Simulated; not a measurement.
**SnI4: a ladder of calculations**

Cell of run 1: a Materials Project structure (computed, not necessarily an observed phase), its atoms then relaxed with PBE in this cell.

```cif
data_SnI4
_symmetry_space_group_name_H-M 'Pa-3'
_symmetry_Int_Tables_number 205
_cell_length_a 12.6159
_cell_length_b 12.6159
_cell_length_c 12.6159
_cell_angle_alpha 90.000
_cell_angle_beta 90.000
_cell_angle_gamma 90.000
loop_
_atom_site_label
_atom_site_type_symbol
_atom_site_symmetry_multiplicity
_atom_site_Wyckoff_symbol
_atom_site_fract_x
_atom_site_fract_y
_atom_site_fract_z
Sn Sn 8 c 0.1317 0.1317 0.1317
I9 I 8 c 0.2553 0.2553 0.2553
I17 I 24 d 0.0145 0.0020 0.2566
```

One atom of each set is listed.

All runs are DFT with the program (plane waves and PAW, scalar-relativistic unless spin–orbit coupling is named, Γ-centred meshes, Fermi–Dirac smearing where given) in this cell.

Run 1: PBE, atoms relaxed; 420 eV, 3×3×3 k-points, smearing 0.02 eV.
Run 2: r2SCAN, at the relaxed atoms; 500 eV, 3×3×3 k-points, smearing 0.02 eV.
Run 3: LDA, at the relaxed atoms; 420 eV, 3×3×3 k-points, smearing 0.02 eV.

```
run   Sn V_zz (η)  I9 V_zz (η)  I17 V_zz (η)
  1  -0.61 (0.00)  87.5 (0.00)   85.4 (0.02)
  2             ?            ?             ?
  3  -0.60 (0.00)  88.2 (0.00)   85.8 (0.02)
```

V_zz in 10²¹ V/m².

Task: Estimate the row of run 2.

Result: Sn: -0.60 (0.00); I9: 85.6 (0.00); I17: 84.0 (0.01). It lies nearest to run 1, from whose tensors on these sites it differs by 1.94 at most (largest principal value of the difference, on I9).

Without spin–orbit coupling the gradients at and beside I can be off by some per cent, at some sites by more. With these PAW files V_zz is typically within 2 to 3 % of all-electron values, but misses above 10 % occur on I, Sn. In run 3 the atoms aren't at the calculated equilibrium (largest force 0.26 eV/Å).

Time and hardware: 3 timed runs behind this (inputs of 40 atoms) took 2.5 to 5.6 min of wall time each, on 4 threads of Arm Neoverse V1. Launch command: `dft run input.yaml --threads 4 --pin off --max-ram 8192MiB --backend cpu --events-out ev --progress --plain --runs-dir out`. The hosts were shared, so the times are rough. The program was a development build.
